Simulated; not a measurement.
Runs of the program on HfN. Symmetry: Fm-3m, No. 225, cubic system. The conventional cell has a = 4.512 Å, b = 4.512 Å, c = 4.512 Å, α = 90.00°, β = 90.00°, γ = 90.00°. Hf (site symmetry m-3m) has 6 N at 2.26 Å as nearest neighbours. Around N (site symmetry m-3m) lie 6 Hf at 2.26 Å.

| task | level | cell | k mesh | cutoff (eV) | gap on the mesh (eV) | pressure (GPa) | relaxed volume (Å³/atom) |
| --- | --- | --- | --- | --- | --- | --- | --- |
| elastic constants | LDA | as given | 7 × 7 × 7 | 368 | none | -8.0 | - |
| elastic constants | PBEsol | as given | 7 × 7 × 7 | 368 | none | -1.7 | - |
| band structure | LDA | as given | 10 × 10 × 10 | 343 | - | (b) | - |
| band structure | r2SCAN | as given | 10 × 10 × 10 | 344 | - | 2.6 | - |
| band structure | revPBE | as given | 10 × 10 × 10 | 344 | - | 10.0 | - |
| relaxation of cell and atoms | BLYP+D4 | relaxed | 10 × 10 × 10 | - | - | 0.0 | (a) |
| relaxation of cell and atoms | RPBE | relaxed | 10 × 10 × 10 | - | - | 0.0 | 11.97 |

Alike in all rows: potentials or basis all-electron LAPW, scalar-relativistic; no spin polarisation; smearing fermi-dirac 0.05 eV; basis error allowed 0.001 eV/atom.

Task: Estimate the missing entries.

Result: (a) 11.74; (b) -8.2.

Caveats: spin-orbit coupling is left out, which moves the levels of the heavy elements (some runs); the k mesh is thin for a metal, which can move the energy by tens of meV per atom (some runs); a metal's response needs a denser mesh (some runs); elastic constants of metals need much finer meshes, so these are rough (some runs); the cell is more than 3 GPa from zero pressure, which shifts response properties (some runs).

A k mesh can miss the band edges, and the runs leave out spin-orbit coupling on Hf.

A gap of «none» marks a metal or a gap under the smearing width.

Runs at the PBE level aren't shown here.

Wall-clock times with 2 atoms in the input: r2SCAN band structure, 15 s; RPBE cell relaxation, 27 s; revPBE band structure, 28 s; BLYP+D4 cell relaxation, 28 s; LDA band structure, 29 s; LDA elastic-constant run, 43 s; PBEsol elastic-constant run, 1.7 min. They ran on one thread of Arm Neoverse N1 or Intel Xeon Platinum 8488C (Sapphire Rapids). Launch command: `dft run input.yaml --threads 1 --pin off --max-ram 3072MiB --backend cpu --events-out ev --progress --plain --runs-dir out`. Each time covers all that its run computed. The hosts were shared, and the program was a development build.
